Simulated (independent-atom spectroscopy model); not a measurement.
# ZnP₂O₆: photoelectron survey

Material: ZnP₂O₆, density 3.646 g/cm³ (from a DFT-relaxed cell). Simulated without chemical shifts from Dirac-Slater cross sections, dipole angular factors and TPP-2M paths; analyser transmission is flat. The TPP-2M gap parameter is set to 0, which shortens the paths if the solid is an insulator. The tabulated P 2p energy lies about 5 eV above that of elemental phosphorus, near the values of phosphates. At this photon energy non-dipole terms are ignored and TPP-2M is extrapolated. Listed are full shells bound by more than 14 eV, with kinetic energy above 150 eV and area above 1 % of the strongest (a doublet is listed only if both partners pass the cuts on binding and kinetic energy, and then whole if its stronger partner passes 1 %); Auger lines and the 2s levels of N, O and F are left out, and shallow levels are bands in real solids.

Conditions: photon energy 5414.7 eV, 90° between source and analyser.

Peaks as binding energy (eV) (assignment, relative intensity): 88.6 (Zn 3p3/2, 4.3), 91.4 (Zn 3p1/2, 2.3), 135.3 (P 2p3/2, 1.3), 136.2 (P 2p1/2, 0.69), 139.8 (Zn 3s, 6.8), 189.3 (P 2s, 9.2), 532.0 (O 1s, 35.7), 1021.8 (Zn 2p3/2, 30.1), 1044.9 (Zn 2p1/2, 16.1), 1196.2 (Zn 2s, 38.3), 2145.5 (P 1s, 100.0).

Question: How do the shares of the listed intensity compare with the atomic fractions?

Answer: P: 45.4 % of the intensity, 22.2 % of the atoms; Zn: 40.0 % of the intensity, 11.1 % of the atoms; O: 14.6 % of the intensity, 66.7 % of the atoms. Subshell cross sections and mean free paths differ from peak to peak.
